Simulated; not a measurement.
Crystal: AgI.

```
I Ag
1.0
     0.00000    3.23650    3.23650
     3.23650    0.00000    3.23650
     3.23650    3.23650    0.00000
I Ag
1 1
Direct
  0.75000 0.75000 0.75000
  0.00000 0.00000 0.00000
```

Measurements of this composition are mostly on another form, of space group No. 229.

Program: an electronic-structure code. Alike in all runs: task band structure; potentials or basis built-in PAW; no spin polarisation; cell as given; k mesh 7 × 7 × 7; smearing fermi-dirac 0.05 eV.

Question: Order these runs on this cell by their band gap on the k mesh, lowest first.
A. level LDA; cutoff (eV) 420
B. level PBE; cutoff (eV) 420
C. level r2SCAN; cutoff (eV) 500

Answer: A (1.05 eV), B (1.34 eV), C (1.82 eV).

Caveats: spin-orbit coupling is left out, which moves the levels of the heavy elements.

Timing: 3 timed runs behind this (inputs of 2 atoms) took 7.8 to 28 s of wall time each, on 1 to 2 threads of Intel Xeon at 2.3 GHz or Intel Xeon at 2.5 GHz (Skylake/Cascade Lake). The hosts were shared, so the times are rough. The program was a development build.
